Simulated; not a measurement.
# MgCO3 (Magnesite): levels at named points, part 3 of 3

Aim: the gap, band edges and levels at named points of MgCO3 (Magnesite).

DFT PBE, scalar-relativistic, plane waves, PAW.

### Step 5. Levels with PBE

Input file input.yaml:

```yaml
crystal:
  lattice:
    - [2.3434714331, 1.3530038627, 5.0739410684]
    - [-2.3434714331, 1.3530038627, 5.0739410684]
    - [0.0, -2.7060077254, 5.0739410684]
  atoms:
    - { symbol: Mg, position: [0.0, 0.0, 0.0] }
    - { symbol: Mg, position: [0.5, 0.5, 0.5] }
    - { symbol: C, position: [0.25, 0.25, 0.25] }
    - { symbol: C, position: [0.75, 0.75, 0.75] }
    - { symbol: O, position: [0.5260305223, 0.9739694777, 0.25] }
    - { symbol: O, position: [0.25, 0.5260305223, 0.9739694777] }
    - { symbol: O, position: [0.9739694777, 0.25, 0.5260305223] }
    - { symbol: O, position: [0.4739694777, 0.0260305223, 0.75] }
    - { symbol: O, position: [0.75, 0.4739694777, 0.0260305223] }
    - { symbol: O, position: [0.0260305223, 0.75, 0.4739694777] }
basis:
  ecutwfc: 420
kpoints:
  mp_grid: { grid: [6, 6, 6] }
  band_path:
    path:
      - [0.0, 0.0, 0.0]
      - [0.5, 0.5, 0.5]
      - [0.7859292256, 0.2140707744, 0.5]
      - [0.5, -0.2140707744, 0.2140707744]
      - [0.5, 0.0, 0.0]
      - [0.3570353872, -0.3570353872, 0.0]
      - [0.6429646128, 0.0, 0.3570353872]
      - [0.5, 0.0, 0.5]
      - [0.0, 0.3125, -0.3125]
      - [0.348958, 0.348958, 0.348958]
    npoints: 1
hamiltonian:
  xc: pbe
scf:
  occupations: { method: gaussian, width: 0.02 }
  n_extra_bands: 8
output:
  forces: true
  stress: true
  eigenvalues: true
  write_density: true
  write_potential: true
  elf: true
  volumetric_format: npy
```

Started as:

```bash
$ dft run input.yaml --threads 2 --pin off --max-ram 5120MiB --backend cpu --events-out ev --progress --plain --runs-dir out
```

The program printed:

```text
Warning: RAYON_NUM_THREADS=2 ignored (pool sized by the plan → 2); use --threads N
scf.n_extra_bands = 8 over 32 filled bands (N_el = 64.0): the run solves 40 bands
Engine: dft, x86_64-unknown-linux-gnu
Pseudopotentials: kind: paw
Pseudopotential: Mg, paw, valence charge 10, recommended cutoff 420 eV (normal), Mg.paw
Pseudopotential: C, paw, valence charge 4, recommended cutoff 420 eV (normal), C.paw
Pseudopotential: O, paw, valence charge 6, recommended cutoff 420 eV (normal), O.paw
Functional definition: PBE
  parameter kappa = 0.804
  parameter beta = 0.06672455060314922
  exchange = pbe_x(kappa = kappa, mu = beta*pi^2/3)
  correlation = pbe_c(beta = beta)
Crystal: 10 atoms, lattice volume = 96.528 Å³
Basis set: ecut = 420 eV, 1901 PW (Γ), exchange–correlation on 80×80×80 points (8 copies of the dense FFT grid, shifted against one another)
Bands: 40, of which v1, the nominal top of the filled ones, is band 32 counted from 1 (31 counted from 0)
Symmetry: 12 space group operations
Space group: R-3c (ITA 167), of the structure as read, at distance tolerance 4.6e-5 Å
k-points: 32 of 216
Non-local potential: Mg, projectors of the file, l = 0: 3, l = 1: 2, l = 2: 1
Non-local potential: C, projectors of the file, l = 0: 2, l = 1: 2, l = 2: 1
Non-local potential: O, projectors of the file, l = 0: 2, l = 1: 2, l = 2: 1
PAW form: soft (Blöchl's): semilocal exchange-correlation on the pseudo side does not see the compensation charge
PAW one-centre angular grid: Mg, 110 points (default); XC on 64 Gauss nodes
PAW one-centre angular grid: C, 110 points (default); XC on 64 Gauss nodes
PAW one-centre angular grid: O, 110 points (default); XC on 64 Gauss nodes
Initial density: superposition of atomic densities (neutral atoms: chi_scale 0, normalization atom), corrected by the library's trained network
Initial wavefunctions: pseudopotential atomic-orbital guess
Functional: x = pbe(κ = 0.804, μ = 0.2195149727645171), c = pbe(β = 0.06672455060314922)
SCF iter   1: F=—  HF=-7759.619130 eV  |F-HF|=—  |Δ(HF+E_count)|=         —  Δρ=1.24e-3  dr2=1.77e-4  ethr=1.77e-3  ⟨swp⟩=7.3  Hψ=5844  notcnv=0  defer=1
preconditioner: auto → Resta (q_TF=auto, 2.548 Å⁻¹)  ε∞=3.4  [insulator: Δε(μ)=5.024 eV  Ē_g=16.864 eV  σ=0.020 eV  W_gap=1.00  n_scr=22 (ndim 8)  ℏωp=26.2 eV  f_vac=0.006  D(μ)=0.00/eV (n_scr^D=0)  ε∞_Penn≈3.4]
SCF iter   2: F=—  HF=-7759.620150 eV  |F-HF|=—  |Δ(HF+E_count)|=   1.02e-3  Δρ=6.65e-4  dr2=5.45e-5  ethr=2.76e-7  ⟨swp⟩=3.0  Hψ=3483  notcnv=0  defer=73
SCF iter   3: F=—  HF=-7759.621003 eV  |F-HF|=—  |Δ(HF+E_count)|=   8.53e-4  Δρ=1.53e-4  dr2=8.56e-6  ethr=8.52e-8  ⟨swp⟩=2.0  Hψ=1977  notcnv=0  defer=73
SCF iter   4: F=—  HF=-7759.621020 eV  |F-HF|=—  |Δ(HF+E_count)|=   1.70e-5  Δρ=4.95e-5  dr2=7.78e-7  ethr=1.34e-8  ⟨swp⟩=2.0  Hψ=1971  notcnv=0  defer=73
SCF iter   5: F=—  HF=-7759.621020 eV  |F-HF|=—  |Δ(HF+E_count)|=   4.77e-7  Δρ=2.53e-5  dr2=2.20e-7  ethr=1.22e-9  ⟨swp⟩=2.0  Hψ=2066  notcnv=0  defer=73
SCF iter   6: F=-7759.621020 eV  HF=-7759.621020 eV  |F-HF|=8.91e-11  |Δ(HF+E_count)|=   2.54e-7  Δρ=4.15e-6  dr2=6.88e-9  ethr=1.56e-10  ⟨swp⟩=14.8  Hψ=9473  notcnv=0
SCF 1 converged in 6 iterations: F = -7759.621020 eV  dr2 = 6.88e-9
NSCF: frozen V_eff on 10 k-points
SCF converged after 6 iterations
Free energy (F): -7759.621020 eV
Harris-Foulkes:  -7759.621020 eV  (|F-HF|=8.91e-11)
Internal energy: -7759.621020 eV  (E = F + TS)
E sigma→0 (E₀):  -7759.621020 eV
Fermi energy:    7.623635 eV
--- Per-component energies (eV) ---
  E_band       = -807.200048
  E_kinetic    = 1392.799749
  E_local      = -5401.353257  (includes V_loc(G=0)·N_el)
  E_nonlocal   = 532.858783
  E_hartree    = 1856.956986
  E_xc         = -596.092277
  E_vxc        = -757.768115  (∫ρ·V_xc dr)
  E_paw        = -1734.990505  (= ΣΔE_a)
  E_vpaw       = -287.667933  (= ΣTr[D̂ρ^β])
  E_aug_tail   = 0.014984  (compensation charges beyond the density's cutoff)
  E_ewald      = -3809.815484
  E_smearing   = -0.000000  (= −TS)
  E_closure    = -0.000000  (closes the sum)
  Σ components = -7759.621020   (vs F -7759.621020, Δ=0.00e0)
--- Forces (eV/Å), atoms counted from 1 ---
  atom   1  Mg     0.00000000     0.00000000     0.00000000
  atom   2  Mg     0.00000000     0.00000000     0.00000000
  atom   3  C      0.00000000    -0.00000000    -0.00000000
  atom   4  C     -0.00000000     0.00000000     0.00000000
  atom   5  O      0.00314150    -0.00000000     0.00000000
  atom   6  O     -0.00157075     0.00272062     0.00000000
  atom   7  O     -0.00157075    -0.00272062    -0.00000000
  atom   8  O     -0.00314150     0.00000000    -0.00000000
  atom   9  O      0.00157075    -0.00272062    -0.00000000
  atom  10  O      0.00157075     0.00272062     0.00000000
  max |Σ_I F_I| component: 3.47e-18 eV/Å
--- Stress (GPa, compression-positive) ---
        0.032798      -0.000000      -0.000000
       -0.000000       0.032798       0.000000
       -0.000000       0.000000       0.044340
  P = ⅓ Tr σ = 0.0366 GPa (0.366 kbar)
--- Band table (eV; the first three rows and the last of 32) ---
  k-point 0: bands = ["-67.8137", "-67.8134", "-34.5839", "-34.5839", "-34.5808", "-34.5808", "-34.5514", "-34.5451", "-16.7462", "-16.2509", "-13.3214", "-13.3214", "-13.1622", "-13.1622", "-3.2190", "-3.0704", "-1.7147", "-1.2223", "-1.2223", "-0.8652", "-0.8652", "0.6605", "3.2773", "3.2773", "3.3162", "3.3162", "3.5097", "3.7179", "3.7179", "4.2581", "4.6582", "4.6582", "10.5117", "10.8729", "11.1009", "15.5514", "17.4655", "17.4655", "17.4986", "17.5931"]
  k-point 1: bands = ["-67.8137", "-67.8134", "-34.5837", "-34.5837", "-34.5811", "-34.5811", "-34.5509", "-34.5455", "-16.6880", "-16.2570", "-13.3565", "-13.3246", "-13.2244", "-13.1903", "-3.0766", "-2.9515", "-1.5816", "-1.2513", "-1.1107", "-0.9356", "-0.7674", "0.5478", "2.9170", "2.9555", "3.4098", "3.4166", "3.4535", "3.5784", "3.8452", "4.4323", "4.4871", "4.6176", "10.5567", "10.8818", "11.5971", "15.8853", "16.6019", "16.6470", "16.9351", "17.7074"]
  k-point 2: bands = ["-67.8136", "-67.8134", "-34.5833", "-34.5832", "-34.5818", "-34.5817", "-34.5497", "-34.5466", "-16.5438", "-16.2922", "-13.4257", "-13.3572", "-13.3223", "-13.2507", "-2.7707", "-2.6974", "-1.3950", "-1.0692", "-1.0279", "-0.8633", "-0.5980", "0.1845", "2.3527", "2.4872", "2.9700", "3.1856", "3.5396", "3.5712", "4.0864", "4.1442", "4.7576", "4.8641", "10.7143", "10.8936", "12.6873", "15.2843", "15.8329", "15.9866", "16.5910", "17.2988"]
  k-point 31: bands = ["-67.8135", "-67.8135", "-34.5824", "-34.5824", "-34.5824", "-34.5824", "-34.5483", "-34.5483", "-16.5054", "-16.5054", "-13.2436", "-13.2436", "-13.2436", "-13.2436", "-3.2955", "-3.2955", "-1.0131", "-1.0131", "-1.0131", "-1.0131", "-0.3627", "-0.3627", "3.2582", "3.2582", "3.2582", "3.2582", "3.8620", "3.8620", "4.1453", "4.1453", "4.1453", "4.1453", "10.2280", "10.2280", "13.4160", "13.4160", "17.3165", "17.3165", "17.3165", "17.3165"]
```

It took 16 s on 2 threads of AMD EPYC (Zen 3), shared host; peak memory 0.44 GiB.

Levels at named points, in eV from the top of the last band filled by count:

| point | band 30 | band 31 | band 32 | band 33 | band 34 | band 35 |
| --- | --- | --- | --- | --- | --- | --- |
| Γ | -0.86 | -0.46 | -0.46 | 5.40 | 5.76 | 5.99 |
| T | -0.97 | -0.97 | -0.97 | 5.11 | 5.11 | 8.30 |
| H_2 | -1.00 | -0.05 | -0.05 | 5.87 | 5.87 | 9.29 |
| H_0 | -1.00 | -0.05 | -0.05 | 5.87 | 5.87 | 9.29 |
| L | -1.08 | -0.11 | -0.11 | 5.74 | 5.74 | 8.84 |
| S_0 | -0.91 | -0.03 | -0.01 | 5.87 | 5.91 | 9.07 |
| S_2 | -0.91 | -0.03 | -0.01 | 5.87 | 5.91 | 9.07 |
| F | -0.78 | -0.18 | -0.10 | 5.74 | 6.04 | 8.64 |
| top* | -0.99 | -0.03 | 0.00 | 5.83 | 5.91 | 8.84 |
| bottom* | -1.09 | -0.74 | -0.74 | 5.02 | 5.35 | 7.40 |

* Points where the relaxation's level has its edges, typed into the path; another level's edges can lie beside them.

### Step 6. All levels side by side

| level | k mesh | gap (eV) | least direct gap (eV) | top at | bottom at | CPU time (s) |
| --- | --- | --- | --- | --- | --- | --- |
| PBE | 6×6×6 | 5.02 | 5.70 | (0.00, 0.31, -0.31) | (0.35, 0.35, 0.35) | 22 |

Gaps are by band count over the mesh and the named points; a gap of 0 means that the bands overlap or touch.

### Step 7. Results

This closing draws on all 3 parts. Changes of volume or cell count from the first structure of part 1.

| quantity | value |
| --- | --- |
| relaxed cell (conventional) | a = 4.687 Å, b = 4.687 Å, c = 15.222 Å, α = 90.00°, β = 90.00°, γ = 120.00° |
| space group (0.01 Å) | R-3c (No. 167) |
| volume | 9.65 Å³/atom |
| formation energy (elements from runs with the same settings, not shown) | -2.03 eV/atom |
| gap, PBE | 5.02 eV, indirect |

The cell grew by 3.7 % in volume on relaxing. PBE usually gives cells somewhat too large. At PBE the gap is 5.02 eV, from (0.00, 0.31, -0.31) to (0.35, 0.35, 0.35).

These are semilocal Kohn-Sham gaps, which aren't the measured quantity. Such gaps usually fall short of the measured ones.
